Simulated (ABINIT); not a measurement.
Write the native input for ABINIT 10.8.3 (patched build) that does the following.

* Task: equation of state
* Functional: revPBE
* Dispersion: D3
* Potentials or basis: JTH PAW PBE v2.0
* Cutoff: 517 eV
* k mesh: 10 × 10 × 10
* Occupations: fermi-dirac, width 0.05 eV
* Spin: no spin polarisation
* Fine-grid cutoff: 1034.03 eV
* Exchange and correlation inside the PAW spheres: full angular mesh (pawxcdev 0, this build's default; the released program takes 1)

The system is NbC (Niobocarbide).

```
Nb C
1.0
     0.00000    2.23455    2.23455
     2.23455    0.00000    2.23455
     2.23455    2.23455    0.00000
Nb C
1 1
Direct
  0.00000 0.00000 0.00000
  0.50000 0.50000 0.50000
```

These files were run (other wordings do the same):

run.abi

```
ndtset 7
getwfk -1
scalecart1 3*0.9795861087
scalecart2 3*0.9864848297
scalecart3 3*0.9932883884
scalecart4 3*1.0000000000
scalecart5 3*1.0066227096
scalecart6 3*1.0131594038
scalecart7 3*1.0196128224

pp_dirpath "./"
pseudos "Nb.GGA_PBE-JTH.xml, C.GGA_PBE-JTH.xml"

acell 5.9717819488 5.9717819488 5.9717819488
rprim
     0.0000000000     0.7071067812     0.7071067812
     0.7071067812     0.0000000000     0.7071067812
     0.7071067812     0.7071067812     0.0000000000
ntypat 2
znucl 41 6
natom 2
typat 1 2
xred
     0.0000000000     0.0000000000     0.0000000000
     0.5000000000     0.5000000000     0.5000000000

ecut 19.0
pawecutdg 38.0

kptopt 1
ngkpt 10 10 10
nshiftk 1
shiftk 0.0 0.0 0.0

ixc 14
vdw_xc 6

nband 13
occopt 3
tsmear 0.00183747

nstep 100
tolvrs 1.0e-9

iomode 3
prtwf 1
prtden 0
prteig 0
prtebands 0
enunit 1
```

Potentials or basis: JTH PAW PBE v2.0.

Command:

```console
$ abinit run.abi > log 2>&1
```

Results of the run:

```yaml
Equilibrium_volume: 11.02 Å³/atom
Bulk_modulus: 312 GPa
Pressure_derivative_of_the_bulk_modulus: 4.2
```

Caveat: pressures at fixed basis lie under the slope of the energies; the PAW data sets were made with another functional, which shifts forces and pressure a little.

Run time: 70 s on 1 thread of Arm Neoverse V2, with other jobs on the host, peak memory 0.14 GiB.
